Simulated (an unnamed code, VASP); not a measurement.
# Cr: VASP beside the unnamed code

```
Cr
1.0
     2.41477    0.00000    0.00000
    -1.20738    2.09125    0.00000
     0.00000    0.00000    4.29397
Cr
2
Direct
  0.33333 0.66667 0.25000
  0.66667 0.33333 0.75000
```

Alike in both runs: functional PBE; k mesh 21 × 21 × 10; occupations gaussian, width 0.1 eV; no spin polarisation.

The unnamed code relaxed the structure, and its values are those at the end. VASP's run is a single point on that final structure, the one shown.

```csv
,VASP,unnamed code
version,VASP 6.6.1,unnamed code
potentials or method,"VASP PAW PBE potentials, release 64 (Cr_pv)","scalar-relativistic, plane waves, PAW"
plane-wave cutoff (eV),520,420
valence electrons in the cell,24,28
```

```csv
,VASP,unnamed code,unnamed code less VASP
gap on the k mesh at the Fermi level (eV),none,none,-
pressure (GPa),26.4,26.9,+0.50
```

A gap of «none» marks a metal or a gap that the smearing closes. The two sets of potentials don't hold the same shells in valence.

Caveats: so large a pressure means that the cell lies far from this level's equilibrium, or that cutoff or potentials fall short (VASP); the run has no spin polarisation. Spin polarisation is off, so any magnetic state and its effect on volume and gap are missing.

Time and hardware:

|  | VASP | unnamed code |
| --- | --- | --- |
| wall time | not given | 25 s |
| run on | 1 core | 1 thread |
| processor | Intel Xeon 6975P-C (Granite Rapids) | Arm Neoverse V1 |
| launch command | `mpirun -np 1 vasp_std > vasp.out` | `dft run input.yaml --threads 1 --pin off --max-ram 2560MiB --backend cpu --events-out ev --progress --plain --runs-dir out` |

Each run was timed once on a host shared with other jobs, which can slow it. The unnamed code's time covers its whole relaxation, of 4 steps. The unnamed code was a development build.
